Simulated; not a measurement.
SiO2:

```xyz
9
Lattice="4.9166 0.0000 0.0000 -2.4583 4.2579 0.0000 0.0000 0.0000 5.4316" Properties=species:S:1:pos:R:3 pbc="T T T"
Si    2.3049    0.0000    3.6211
Si    1.3058    2.2618    0.0000
Si   -1.1524    1.9961    1.8105
O     3.2409    0.6154    2.4561
O     2.7632    2.4989    0.6455
O     1.3708    1.1435    4.2666
O     0.3049    1.7589    1.1650
O     0.7826    3.6424    4.7861
O    -1.0875    3.1144    2.9756
```

The cell comes from a database or a generator and needn't be the stable form of this composition.

Base run:

| Property | Result |
| --- | --- |
| Program | unnamed code |
| Functional | PBE |
| Potentials or basis | built-in PAW |
| Cutoff | 600 eV |
| Density cutoff | 2400 eV |
| k mesh | 6 × 6 × 5 |
| Occupations | fermi-dirac, width 0.05 eV |
| Spin | no spin polarisation |

Its results: band gap on the k mesh 5.95 eV, indirect (least direct gap 6.25 eV); pressure 5.6 GPa; largest force 0.284 eV/Å.

Task: After a change of settings the same cell gave: band gap on the k mesh 5.93 eV, indirect (least direct gap 6.24 eV); pressure 3.7 GPa; largest force 0.142 eV/Å. Which change was it?
A. potentials or basis from built-in PAW to JTH PAW; cutoff from 600 eV to 1380 eV (not typed: the program's choice for these potentials)
B. cutoff from 600 eV to 420 eV (not typed: the program's choice for these potentials); k mesh from 6 × 6 × 5 to 11 × 11 × 9
C. functional from PBE to BLYP; cutoff from 600 eV to 420 eV (not typed: the program's choice for these potentials)

Result: A.

Caveats: odd divisions of the mesh miss points on the zone boundary, where band edges often lie, so the gap on the mesh can be too wide (some runs).

Wall times with 9 atoms in the input: PBE single point (2 runs), 2.8 to 8.4 s each; BLYP band structure, 9.7 s; PBE band structure, 53 s. They ran on 4 threads of Arm Neoverse V2. Launch command: `dft run input.yaml --threads 4 --pin off --max-ram 11264MiB --backend cpu --events-out ev --progress --plain --runs-dir out`. This isn't a like-for-like benchmark. The hosts were shared, so the times are rough. The program was a development build.
